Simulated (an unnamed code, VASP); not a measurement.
## LuH2 in VASP and in the unnamed code

```
Lu H
1.0
     0.00000    2.51650    2.51650
     2.51650    0.00000    2.51650
     2.51650    2.51650    0.00000
Lu H
1 2
Cartesian
  0.0000 0.0000 0.0000
  3.7748 3.7748 3.7748
  1.2583 1.2583 1.2583
```

Alike in both runs: task single point; functional PBEsol; k mesh 9 × 9 × 9; occupations gaussian, width 0.05 eV; no spin polarisation.

```csv
,VASP,unnamed code
version,VASP 6.6.1,unnamed code
potentials or method,"VASP PAW PBE potentials, release 64 (Lu, H)",unnamed-code PAW
plane-wave cutoff (eV),520,420
valence electrons in the cell,27,27
```

```tsv
	VASP	unnamed code	unnamed code less VASP
gap on the k mesh at the Fermi level (eV)	none	none	-
pressure (GPa)	-3.8	-4.0	-0.25
```

A gap of «none» marks a metal or a gap that the smearing closes. The functional is the same, so the differences come from potentials, cutoffs and numerics.

Caveats: the PAW data sets were made with another functional, which shifts forces and pressure a little (VASP); the PAW data sets come from PBE, with cores solved anew for the run's functional, which leaves a small shift of forces and pressure (unnamed code). Spin-orbit coupling is left out, which matters for the levels of Lu.

Cost of the runs:

|  | VASP | unnamed code |
| --- | --- | --- |
| wall time | not given | 0.85 s |
| run on | 1 core | 2 threads |
| processor | Intel Xeon 6975P-C (Granite Rapids) | Intel Xeon 6975P-C (Granite Rapids) |
| launch command | `mpirun -np 1 vasp_std > vasp.out` | `dft run input.yaml --threads 2 --pin off --max-ram 5632MiB --backend cpu --events-out ev --progress --plain --runs-dir out` |

Each time is that of a single run on a host shared with other jobs, which can slow it. A time includes anything else that the run computed. The unnamed code was a development build.
